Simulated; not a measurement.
# SbPd₃: what symmetry allows forces and stress to be

```xyz
4
Lattice="4.1220 0.0000 0.0000 0.0000 4.2428 0.0000 0.0000 0.0000 4.2428" Properties=species:S:1:pos:R:3 pbc="T T T"
Sb    0.2051    0.0000    0.0000
Pd    0.0913    2.1214    2.1214
Pd    1.9128    0.0000    2.1214
Pd    1.9128    2.1214    0.0000
```

All numbers below come from DFT PBE, scalar-relativistic, plane waves, PAW.

Plane waves to 420 eV, a k mesh through Γ of 10×10×10 on the computed 4-atom cell and Gaussian smearing (0.10 eV); no spin polarisation.

This distorted cell has space group P4mm, with 8 operations.

Q: Without a calculation: in which directions can each atom feel a force?

A: A force must be left unchanged by every operation that keeps its atom in place, so it lies in the space that those operations leave fixed. Atoms that the group maps onto each other feel forces of one size.
| atom | site symmetry | operations at the site | equivalent to atom | allowed force (Cartesian) |
| --- | --- | --- | --- | --- |
| Sb1 | 4mm | 8 | 1 | along (1.00, 0.00, 0.00) |
| Pd2 | 4mm | 8 | 2 | along (1.00, 0.00, 0.00) |
| Pd3 | 2mm. | 4 | 3 | along (1.00, 0.00, 0.00) |
| Pd4 | 2mm. | 4 | 3 | along (1.00, 0.00, 0.00) |

That leaves 3 independent force components of 12, tied by 1 condition that the forces sum to zero, so 2 remain. A relaxation in this cell that keeps the symmetry moves the atoms in these directions alone.

Q: And the stress tensor?

A: It must be invariant under the point group, which leaves 2 independent components: yz, xz, xy vanish; yy = zz.

Q: Do the computed values obey this?

A: Yes. Forces (eV/Å):
```
Sb1 -0.710  0.000  0.000
Pd2 -1.131  0.000  0.000
Pd3  0.921  0.000  0.000
Pd4  0.921  0.000  0.000
```

Stress (GPa, compression positive, xx yy zz yz xz xy): -6.16 -7.11 -7.11 0.00 0.00 0.00. The program imposes the same operations on density, forces and stress, so this confirms the analysis and is no independent test of the calculation.

Timing: the PBE single point behind this (4 atoms in its input) needed 31 s of wall time on one thread (processor not recorded). The program was a development build.
